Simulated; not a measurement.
**YbO: a single-point run**

Aim: a sound single-point run of YbO. The structure is shown as the input types it.

Method: DFT, LDA, all-electron PAW with datasets made for the crystal, scalar-relativistic.

### Step 1. Starting point

Symmetry: I4mm, No. 107, tetragonal system. Conventional cell: a = 3.358 Å, b = 3.358 Å, c = 4.749 Å, α = 90.00°, β = 90.00°, γ = 90.00°. Yb (site symmetry 4mm) has 5 O at 2.17 to 2.38 Å as nearest neighbours. O (site symmetry 4mm) has 5 Yb at 2.17 to 2.38 Å as nearest neighbours.

As a file:

```
Yb O
1.0
     0.00000    2.37453    2.37453
     2.37453    0.00000    2.37453
     2.37453    2.37453    0.00000
Yb O
1 1
Direct
  0.95789 0.04211 0.04211
  0.50000 0.50000 0.50000
```

### Step 2. Input and run

Contents of input.yaml:

```yaml
crystal:
  lattice:
    - [0.0, 2.37453, 2.37453]
    - [2.37453, 0.0, 2.37453]
    - [2.37453, 2.37453, 0.0]
  atoms:
    - { symbol: Yb, position: [-0.0421135972, 0.0421135972, 0.0421135972] }
    - { symbol: O, position: [0.5, 0.5, 0.5] }
kpoints:
  mp_grid: { grid: [10, 10, 10] }
scf:
  occupations: { method: fixed }
  max_iter: 100
hamiltonian:
  xc: lda
  pseudopotentials: { kind: all_electron, datasets: crystal }
output:
  forces: true
  stress: true
  eigenvalues: true
  efg: { contact_densities: true }
```

On the command line:

```bash
$ dft run input.yaml --threads 1 --pin off --max-ram 3072MiB --backend cpu --events-out ev --progress --plain --runs-dir out
```

What happens when this is run?

The run converged and reported no error, with warnings (band overlap at count, crystal datasets made, gradients without spin orbit). Its log warns: «a fill by count may have filled part of one level: at k-index 27 the highest filled band, 19.094362 eV, and the lowest empty band, 19.094362 eV, stand 0.000e0 eV apart ...»

In the input, scf.occupations.method is fixed; scf.occupations.width is missing. The risk: fixed occupations where they can't hold. It still converged here, which does not make the setting sound.

To check: set scf.occupations.method to fermi_dirac and scf.occupations.width to 0.01.

Of two timed runs behind this (inputs of 2 atoms), the shorter took 35 s of wall time and the longer 36 s, on one thread of Arm Neoverse V1. The hosts were shared with other jobs. The program was a development build.
